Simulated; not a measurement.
This script for the DFT code, driven from Python starts 3 runs on Ti₃Sn, space group Fm-3m. What input does the engine get in each?

The script, `drho.py`:
```python
# -*- coding: utf-8 -*-
"""Density of Ti3Sn less that of its sublattices."""

import argparse
import warnings

import dft as az
import numpy as np

parser = argparse.ArgumentParser(description="Density of Ti3Sn less that of its sublattices.")
parser.add_argument("--smearing-width", type=float, default=0.05, help="smearing width (eV)")
parser.add_argument("--cutoff-ev", type=float, required=True, help="plane-wave cutoff (eV)")
parser.add_argument("--kmesh", type=int, nargs=3, required=True, help="k-point sampling")
args = parser.parse_args()

vectors0 = np.array([
    [0.0, 3.3052, 3.3052],
    [3.3052, 0.0, 3.3052],
    [3.3052, 3.3052, 0.0],
])
sites = [
    ("Ti", (0.75, 0.75, 0.75)),
    ("Ti", (0.25, 0.25, 0.25)),
    ("Ti", (0.0, 0.0, 0.0)),
    ("Sn", (0.5, 0.5, 0.5)),
]


def crystal_on(cell):
    crystal = az.Crystal(lattice=az.Lattice.of(cell))
    for symbol, position in sites:
        crystal = crystal.atom(symbol, position)
    return crystal


def main():
    warnings.simplefilter("ignore", az.DeckWarning)

    # one cutoff and one grid for all runs, so that the fields can be subtracted
    def solve(crystal):
        return (
            crystal.calculation()
            .occupations(az.OccupationsMethod.FERMI_DIRAC, width=args.smearing_width)
            .functional(az.Functional.LDA)
            .basis(args.cutoff_ev, grid_basis="typed")
            .kpoints(*args.kmesh)
            .density()
            .run(threads=1)
        )


    whole = solve(crystal_on(vectors0))
    difference = whole.density().channels[0].density_e_per_ang3.copy()
    binding = whole.report["free_energy_ev"]
    for element in ["Ti", "Sn"]:
        part = az.Crystal(lattice=az.Lattice.of(vectors0))
        for symbol, position in sites:
            if symbol == element:
                part = part.atom(symbol, position)
        alone = solve(part)
        difference -= alone.density().channels[0].density_e_per_ang3
        binding -= alone.report["free_energy_ev"]
        print(f"{element} sublattice: {alone.report['n_electrons']:g} electrons, {alone.report['n_iterations']} iterations")

    voxel = abs(np.linalg.det(vectors0)) / difference.size
    print(f"energy of the crystal less its unpolarised sublattices: {binding / len(sites):.4f} eV/atom")
    print(f"net charge of the difference {difference.sum() * voxel:.5f} e, charge rearranged {0.5 * np.abs(difference).sum() * voxel:.3f} e")
    print(f"extremes {difference.min():.4f} and {difference.max():.4f} e/A^3")
    for (symbol, position) in sites:
        index = tuple(int(round(p * n)) % n for p, n in zip(position, difference.shape))
        print(f"  change of the pseudo-density at the grid point nearest {symbol}: {difference[index]:+.4f} e/A^3")
    profile = difference.mean(axis=(0, 1))
    print("planar mean along the third vector:", np.round(profile[:: max(len(profile) // 12, 1)], 4))


if __name__ == "__main__":
    main()
```

Run 1:
```yaml
crystal:
  lattice:
    - [0.0, 3.3052, 3.3052]
    - [3.3052, 0.0, 3.3052]
    - [3.3052, 3.3052, 0.0]
  atoms:
    - { symbol: Ti, position: [0.75, 0.75, 0.75] }
    - { symbol: Ti, position: [0.25, 0.25, 0.25] }
    - { symbol: Ti, position: [0.0, 0.0, 0.0] }
    - { symbol: Sn, position: [0.5, 0.5, 0.5] }
basis:
  ecutwfc: 460.0
  fft_grid_basis: typed
kpoints:
  mp_grid:
    grid: [6, 6, 6]
hamiltonian:
  xc: lda
scf:
  occupations:
    method: fermi_dirac
    width: 0.05
output:
  write_density: true
```

Run 2, against run 1:
```diff
-    - { symbol: Sn, position: [0.5, 0.5, 0.5] }
```

Run 3, against run 1:
```diff
-    - { symbol: Ti, position: [0.75, 0.75, 0.75] }
-    - { symbol: Ti, position: [0.25, 0.25, 0.25] }
-    - { symbol: Ti, position: [0.0, 0.0, 0.0] }
```

```console
$ python drho.py --cutoff-ev 460.0 --kmesh 6 6 6
Ti sublattice: 36 electrons, 8 iterations
Sn sublattice: 14 electrons, 6 iterations
energy of the crystal less its unpolarised sublattices: -1.6897 eV/atom
net charge of the difference 0.00000 e, charge rearranged 0.535 e
extremes -0.1419 and 0.2023 e/A^3
  change of the pseudo-density at the grid point nearest Ti: -0.0395 e/A^3
  change of the pseudo-density at the grid point nearest Ti: -0.0395 e/A^3
  change of the pseudo-density at the grid point nearest Ti: -0.0418 e/A^3
  change of the pseudo-density at the grid point nearest Sn: +0.2023 e/A^3
planar mean along the third vector: [-0.002  -0.0058 -0.0005  0.0039  0.0011  0.0008  0.0034  0.0008  0.0011
  0.0039 -0.0005 -0.0058]
```

Reading the output:
- The mesh is modest for a metal, so energies can be off by several to tens of meV an atom and pressures by half a GPa or more; differences at equal mesh fare better.
- Grid values close to the nuclei reflect the PAW or pseudopotential construction, not the all-electron fields.
- This cell is a computed structure, which may not be the phase found in nature.
- Charge moved counts every rearrangement, bonding and polarisation too, and is no transfer between atoms; the bare sublattices are artificial references. Values near the nuclei depend on the potentials.
- Hardware and time: 4.1 s on 1 thread of Arm Neoverse V2, with other jobs on the host, peak memory 0.41 GiB.
